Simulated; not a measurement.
## BIr under strain

These are results of DFT PBE, scalar-relativistic, plane waves, PAW, not measurements. Run with 420 eV cutoff, 15×15×16 k-mesh, Gaussian smearing of 0.10 eV, no spin polarisation.

The relaxed crystal:

```xyz
2
Lattice="3.0465 0.0000 0.0000 -1.5233 2.6383 0.0000 0.0000 0.0000 2.7129" Properties=species:S:1:pos:R:3 pbc="T T T"
B     0.0000    1.7589    1.3564
Ir    0.0000    0.0000    0.0000
```

Deformation: uniaxial strain along c, with the lengths of a and b and the atoms relaxed and the angles held, all within the symmetry that the strain leaves. Energies are extrapolated to zero smearing.

Spin–orbit coupling is left out, which can shift energies with elements as heavy as these.

```
strain (%)  ΔE (meV/atom) a (Å) b (Å) c (Å)
      -4.5           53.0  3.086  3.086  2.591
      -3.0           22.4  3.072  3.072  2.631
      -1.5            5.3  3.059  3.059  2.672
      +0.0            0.0  3.046  3.046  2.713
      +1.5            5.1  3.034  3.034  2.754
      +3.0           18.7  3.020  3.020  2.794
      +4.5           38.7  3.006  3.006  2.835
```

(1) What stiffness (1/V) d²E/dε² at zero strain does a cubic fit over all points give?

(2) How does the free axis a answer a small strain?

Results:

(1) A cubic fit gives (1/V) d²E/dε² = 664 GPa at zero strain (Young's modulus along this axis, angles held).

(2) Between the innermost points its strain is -0.28 times the applied one.

Wall times with 2 atoms in the input, where recorded: PBE single point, 9.9 s; PBE cell relaxation (6 runs), 65 to 70 s each. They ran on one thread (processor not recorded). The times give a sense of scale, and aren't a controlled comparison. The program was a development build.
